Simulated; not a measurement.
GaPt3 under changes of volume

One of the cells (14.943 Å³/atom); the others are scaled copies at fixed shape and fractional positions:

```
Pt Ga
1.0
     3.90988    0.00000    0.00000
     0.00000    3.90988    0.00000
     0.00000    0.00000    3.90988
Pt Ga
3 1
Direct
  0.50000 0.00000 0.50000
  0.50000 0.50000 0.00000
  0.00000 0.50000 0.50000
  0.00000 0.00000 0.00000
```

The cell comes from a database or a generator and needn't be the stable form of this composition.

```yaml
Program: an electronic-structure code
Functional: PBE
Potentials_or_basis: built-in PAW
Cutoff: "420 eV (not typed: the program's choice for these potentials)"
k_mesh: 7 × 7 × 7
Occupations: fermi-dirac, width 0.05 eV
Spin: no spin polarisation
```

```csv
volume (Å³/atom),energy over the lowest point (meV/atom),pressure (GPa)
14.046,84.65,23.5
14.345,47.31,16.8
14.644,21.63,10.9
14.943,6.25,5.7
15.242,0.00,1.1
15.540,?,?
15.839,10.87,-6.6
```

Question: What does the run at 15.540 Å³/atom give?

Answer: Energy over the lowest point 1.83 meV/atom; pressure -3.0 GPa.

Worked out: A Birch-Murnaghan fit of order 3 (a polynomial in V^(-2/3)) to the other rows has its minimum at 15.32 Å³/atom with B0 = V·E''(V) = 215 GPa and B' = 5.2. It gives 1.85 meV/atom at 15.540 Å³/atom, against the run's 1.83, and -dE/dV = -3.0 GPa, against -3.0.

Energies are extrapolated to zero smearing.

Timing: 7 timed runs behind this (PBE single point; inputs of 4 atoms) took 2 to 2.9 s of wall time each (median 2.2 s), on 2 threads of Intel Xeon Platinum 8259CL (Skylake/Cascade Lake). Launch command: `dft run input.yaml --threads 2 --pin off --max-ram 5120MiB --backend cpu --events-out ev --progress --plain --runs-dir out`. The hosts were shared with other jobs. The program was a development build.
